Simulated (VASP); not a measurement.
The system is FeN.

```
Fe N
1.0
    -0.02826    2.17455    2.15739
     2.13459   -0.01054    2.13967
     2.12613    2.14837   -0.00208
Fe N
1 1
Direct
  0.00000 0.00000 0.00000
  0.75000 0.75000 0.75000
```

The cell isn't the ideal one: cell strained at random at fixed volume.

* Program: VASP 6.6.1
* Task: relaxation of cell and atoms
* Functional: PBEsol
* Potentials or basis: VASP PAW PBE potentials, release 64 (Fe, N)
* Cutoff: 600 eV
* k mesh: 11 × 11 × 11
* Occupations: gaussian, width 0.1 eV
* Spin: collinear spin, ferromagnetic start
* Starting moments: [3.0, 0.0] μB
* Hubbard terms: Fe d U = 4.5 eV, J = 1.0 eV

At the start: pressure 22.6 GPa; volume 9.99 Å³/atom.

How do energy, volume and symmetry change on relaxing?

Over 9 steps the energy falls by 83.7 meV/atom and the volume is 11.30 Å³/atom (+13.1 %); space group F-43m (No. 216, to 0.05 Å); moment 4.04 μB per cell.

The path:
```csv
step,energy change (eV),largest force (eV/Å),pressure (GPa),volume (Å³)
1,0.0000,0.2666,22.63,19.97
2,-0.1058,0.2011,-10.12,24.33
3,-0.1664,0.0676,0.32,22.53
4,-0.1665,0.0726,0.02,22.59
5,-0.1669,0.0201,-0.16,22.60
6,-0.1670,0.0251,-0.23,22.62
7,-0.1672,0.0227,0.01,22.59
8,-0.1674,0.0223,0.26,22.55
9,-0.1674,0.0038,-0.01,22.60
```

Final structure:
```
Fe N
1.0
     0.00111    2.24359    2.24359
     2.24483    0.00026    2.24440
     2.24486    2.24439    0.00024
Fe N
1 1
Direct
  0.99996 0.00004 0.99999
  0.75004 0.74996 0.75001
```

Caveat: the PAW data sets were made with another functional, which shifts forces and pressure a little; a cell with one magnetic atom can't hold antiferromagnetic order, which such compounds often take.

Time and hardware: the PBEsol+U cell relaxation behind this (2 atoms in its input) took 11 min of wall time on one MPI rank of Intel Xeon 6975P-C (Granite Rapids). Launch command: `mpirun -np 1 vasp_std > vasp.out`. The host was shared with other jobs, which can slow a run.
